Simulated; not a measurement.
**RuB2**

The computed numbers are results of PBE with spin–orbit coupling (two-component spinors) in a plane-wave PAW code at 420 eV, 10×6×8 k-mesh, Gaussian smearing of 0.05 eV. The datasets are the program's generated set soft_2.

```xyz
6
Lattice="2.8740 0.0000 0.0000 0.0000 4.6559 0.0000 0.0000 0.0000 4.0522" Properties=species:S:1:pos:R:3 pbc="T T T"
B     0.0000    3.7468    1.4732
B     0.0000    0.9091    1.4732
B     1.4370    1.4188    2.5790
B     1.4370    3.2370    2.5790
Ru    0.0000    0.0000    3.4355
Ru    1.4370    2.3279    0.6167
```

The chain of runs began from a cell as deposited in COD, expanded in volume.

Cell and atoms are those of this level's equilibrium.

The cell has space group Pmmn (read at 0.01 Å). In it the stress is 0.02, -0.01, -0.01, 0.00, 0.00, 0.00 GPa and the largest force component 0.002 eV/Å. Each change below starts from this cell, without further relaxation. Stress is in GPa, positive in compression, in the order xx, yy, zz, yz, xz, xy; energies are counted from the cell above and are free energies with the smearing's entropy, which match forces and stress in a metal.

**Question.** One atom was moved along a Cartesian axis, and these forces appeared. Which atom, and about how far?
| atom | Fx (eV/Å) | Fy | Fz |
| --- | --- | --- | --- |
| B1 | 0.000 | -1.371 | -0.185 |
| B2 | 0.000 | 0.608 | 0.005 |
| B3 | 0.000 | 0.233 | -0.018 |
| B4 | 0.000 | -0.045 | -0.092 |
| Ru5 | 0.000 | 0.215 | 0.103 |
| Ru6 | 0.000 | 0.360 | 0.187 |

**Answer.** Atom 1 (B) is moved by 0.08 Å along y; the energy changes by 53.0 meV per cell.

**Question.** What stress follows from an engineering strain of 2 % in yz, atoms carried along?

**Answer.** 0.07, 0.10, 0.22, -5.40, 0.00, 0.00 GPa; the energy changes by 18.3 meV per cell.
| atom | Fx (eV/Å) | Fy | Fz |
| --- | --- | --- | --- |
| B1 | 0.000 | 0.016 | 0.089 |
| B2 | 0.000 | 0.019 | -0.092 |
| B3 | 0.000 | -0.019 | 0.092 |
| B4 | 0.000 | -0.016 | -0.089 |
| Ru5 | 0.000 | -0.239 | 0.008 |
| Ru6 | 0.000 | 0.239 | -0.008 |
The change of the stress over the strain gives a clamped-atom stiffness of about 270 GPa for this component.
In a harmonic crystal the energy would rise by V(½Cε² − σ₀ε), with σ₀ the stress of the unstrained cell, = 18.3 meV, which matches.

The restoring force on the displaced boron is shared very unevenly. The largest reaction, 0.608 eV/Å, falls on B2, whose periodic image lies directly along the displacement, so the move compresses a short B–B bond head-on. The bonds to B4 run mostly across the motion and are bent more than stretched, hence the weak response there. Both Ru atoms also react appreciably, as expected for covalent mixing of Ru 4d with B 2p states: the corrugated boron sheet is not an isolated stiff network.

The yz shear slides the boron and metal layers over one another along y. It leaves opposing forces on the two Ru atoms, which shows that the uniform strain is not the path of least energy. Internal relaxation can only lower the stiffness of 270 GPa, and probably does so markedly by letting the adjacent Ru planes slip against each other. The value is therefore an upper bound on the static elastic constant and no evidence of high hardness, which also depends on bond breaking and slip at large strain.

Timing: 3 timed runs behind this (inputs of 6 atoms) needed 26 s to 2.4 min of wall time each, on 4 threads of Arm Neoverse V2. Launch command: `dft run input.yaml --threads 4 --pin off --max-ram 7168MiB --backend cpu --events-out ev --progress --plain --runs-dir out`. The hosts were shared, so the times are rough. The program was a development build.
